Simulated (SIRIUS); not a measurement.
TiPd in SIRIUS: convergence with empty bands

TiPd:

```
CELL_PARAMETERS angstrom
3.18000 0.00000 0.00000
0.00000 3.18000 0.00000
0.00000 0.00000 3.18000
ATOMIC_POSITIONS crystal
Pd 0.00000 0.00000 0.00000
Ti 0.50000 0.50000 0.50000
```

* Program: SIRIUS 7.10.0
* Task: single point
* Functional: PBE
* Potentials or basis: PseudoDojo 0.4.1 PBE standard (scalar relativistic)
* Cutoff: 1152 eV
* Density cutoff: 4606 eV
* k mesh: 8 × 8 × 8
* Occupations: fermi-dirac, width 0.05 eV
* Spin: no spin polarisation

These are the settings of the first run; the series varies empty bands, with any setting tied to it.

Hardware: 1 thread of Arm Neoverse V1, on a shared host.

```tsv
empty bands	energy less the tightest run, at zero smearing (meV/atom)	SCF cycles	CPU time (s)	peak memory (GiB)
1	-0.01	30	95	0.31
2	0.00	36	110	0.31
3	0.00	27	87	0.31
4	0.00	26	87	0.31
6	0.00	24	83	0.32
10	0.00	23	94	0.32
16	0.00	20	110	0.33
```

Against the tightest run, the energy stays within 1 meV/atom from 1 on. The tightest run that finished is the yardstick and may itself not be fully converged.
